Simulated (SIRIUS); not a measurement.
# AlAs under changes of volume

One of the cells (22.675 Å³/atom); the others are scaled copies at fixed shape and fractional positions:

```
CELL_PARAMETERS angstrom
0.00000 2.83040 2.83040
2.83040 0.00000 2.83040
2.83040 2.83040 0.00000
ATOMIC_POSITIONS crystal
As 0.75000 0.75000 0.75000
Al 0.00000 0.00000 0.00000
```

* Program: SIRIUS 7.12.0
* Functional: BLYP
* Potentials or basis: all-electron FP-LAPW
* Cutoff: 184 eV
* Basis: apw+lo standard
* k mesh: 8 × 8 × 8
* Occupations: fermi-dirac, width 0.05 eV
* Spin: no spin polarisation

```tsv
volume (Å³/atom)	energy over the lowest point (meV/atom)	gap on the mesh (eV)
21.314	?	?
21.768	60.93	1.64
22.221	39.66	1.67
22.675	23.26	1.70
23.128	11.56	1.73
23.582	3.99	1.75
24.035	0.00	1.60
```

What does the run at 21.314 Å³/atom give?

Energy over the lowest point 88.00 meV/atom; gap on the mesh 1.60 eV.

Worked out: A Birch-Murnaghan fit of order 3 (a polynomial in V^(-2/3)) to the other rows has its minimum at 24.35 Å³/atom, just outside them, with B0 = V·E''(V) = 59 GPa and B' = 4.6. It gives 87.97 meV/atom at 21.314 Å³/atom, against the run's 88.00. The gap follows no smooth curve through the other rows.

Energies are extrapolated to zero smearing.

A mesh can miss the band edges. Spin-orbit coupling on As is left out.

Time and hardware: 7 timed runs behind this (BLYP equation of state; inputs of 2 atoms) needed 48 to 53 s of wall time each (median 51 s), on one thread of Arm Neoverse V1. The hosts were shared with other jobs.
